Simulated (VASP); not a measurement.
**CaGa: single point with PBE**

The system is CaGa.

```xyz
2
Lattice="3.1438 0.0000 0.0000 0.0000 3.1438 0.0000 0.0000 0.0000 4.1370" Properties=species:S:1:pos:R:3 pbc="T T T"
Ca    1.5719    1.5719    2.0685
Ga    0.0000    0.0000    0.0000
```

The cell comes from a database or a generator and needn't be the stable form of this composition.

The cell isn't the ideal one: Mg replaced by Ca, lengths x 1.080, strained and moved within the space group.

| Quantity | Value |
| --- | --- |
| Program | VASP 6.6.1 |
| Task | single point |
| Functional | PBE |
| Potentials or basis | VASP PAW PBE potentials, release 64 (Ca_sv, Ga_d) |
| Cutoff | 520 eV |
| k mesh | 6 × 6 × 4 |
| Occupations | gaussian, width 0.1 eV |
| Spin | no spin polarisation |

```
Pressure               : 9.9 GPa
Band gap on the k mesh : none (metal or under the smearing width)
```

Stress tensor (GPa, compression positive):
```
12.51  0.00  0.00
 0.00 12.51  0.00
 0.00  0.00  4.62
```

Levels at points of the mesh, in eV from the Fermi level:
| k point | band 7 | band 8 | band 9 | band 10 | band 11 | band 12 | band 13 | band 14 | band 15 | band 16 |
| --- | --- | --- | --- | --- | --- | --- | --- | --- | --- | --- |
| (0.00, 0.00, 0.00) | -14.09 | -14.09 | -14.06 | -8.19 | 0.65 | 1.08 | 1.74 | 5.46 | 5.46 | 6.29 |
| (0.50, 0.00, 0.00) | -14.11 | -14.08 | -14.04 | -5.10 | -3.12 | 0.17 | 2.35 | 3.92 | 5.82 | 6.27 |
| (0.50, 0.50, 0.00) | -14.15 | -14.07 | -13.99 | -3.64 | -0.18 | -0.18 | 2.16 | 2.91 | 2.91 | 4.27 |
| (0.00, 0.00, 0.50) | -14.08 | -14.08 | -14.06 | -6.89 | -3.52 | 1.96 | 3.76 | 3.76 | 4.11 | 6.49 |
| (0.50, 0.00, 0.50) | -14.11 | -14.09 | -14.03 | -5.26 | -1.64 | -0.32 | 1.27 | 4.54 | 5.13 | 5.38 |
| (0.50, 0.50, 0.50) | -14.13 | -14.04 | -13.99 | -1.82 | -1.31 | -1.29 | -1.29 | 5.04 | 5.73 | 5.93 |

Wall time 18 s on 1 thread of Intel(R) Xeon(R) Platinum 8559C (Emerald Rapids) (shared host), peak memory 0.15 GiB.

Caveat: the k mesh is coarse (spacing up to 0.38 Å⁻¹), so the values aren't converged.
